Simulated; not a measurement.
YSb₂: distorted cells

Computed with DFT PBEsol, scalar-relativistic, plane waves, PAW.

Settings: cutoff 420 eV, Γ-centred mesh 14×14×6 on the computed 3-atom cell, Gaussian smearing of 0.10 eV; no spin polarisation.

Reference cell:

```
CELL_PARAMETERS angstrom
1.80125 -3.18502 0.00000
1.80125 3.18501 0.00000
0.00000 0.00000 7.51645
ATOMIC_POSITIONS crystal
Y 0.00000 0.00000 0.00000
Sb 0.50000 0.00000 0.67376
Sb 0.00000 0.50000 0.32624
```

Each variant moves atoms of this cell by the vectors given, if any (Å), and then applies a symmetric strain (tensor components, Cartesian axes). The reference cell isn't relaxed at this level. Energies are per atom at zero smearing, counted from the lowest variant. Pressure is positive in compression.

1. strain (xx yy zz yz xz xy, %) -3.85 -3.43 2.36 0.00 0.00 1.34; moves: Y1 (0.000, 0.000, -0.144); Sb2 (0.000, 0.000, 0.352); Sb3 (0.000, 0.000, -0.207)
2. strain (xx yy zz yz xz xy, %) 3.13 -7.32 -4.42 0.00 0.00 0.00; moves: Sb2 (0.000, 0.000, -0.184); Sb3 (0.000, 0.000, 0.184)
3. strain (xx yy zz yz xz xy, %) 4.44 1.36 4.29 0.00 -1.19 0.00; moves: Y1 (0.000, -0.022, 0.000); Sb2 (-0.011, 0.011, 0.030); Sb3 (0.011, 0.011, -0.030)
4. no strain; moves: Sb2 (0.000, 0.000, 0.150)
5. strain (xx yy zz yz xz xy, %) 7.35 1.88 0.82 -0.48 0.00 0.00; moves: Y1 (0.061, 0.000, 0.000); Sb2 (-0.031, -0.051, -0.006); Sb3 (-0.031, 0.051, 0.006)
6. strain (xx yy zz yz xz xy, %) 1.06 -0.16 -0.71 0.00 0.00 0.00; moves: Sb2 (0.000, 0.000, 0.184); Sb3 (0.000, 0.000, -0.184)

```tsv
result	ΔE (meV/atom)	P (GPa)	largest force (eV/Å)
A	72.2	-6.15	0.25
B	49.3	3.45	1.31
C	58.7	0.80	1.21
D	253.9	8.01	4.01
E	0.0	-1.61	0.70
F	71.6	-5.98	0.10
```

Problem. Which variant gave which result?

Solution. A is 3, B is 2, C is 6, D is 1, E is 4, F is 5.

Time and hardware: 6 timed runs behind this (PBEsol single point; inputs of 3 atoms) needed 18 to 37 s of wall time each (median 31 s), on one thread (processor not recorded). The program was a development build.
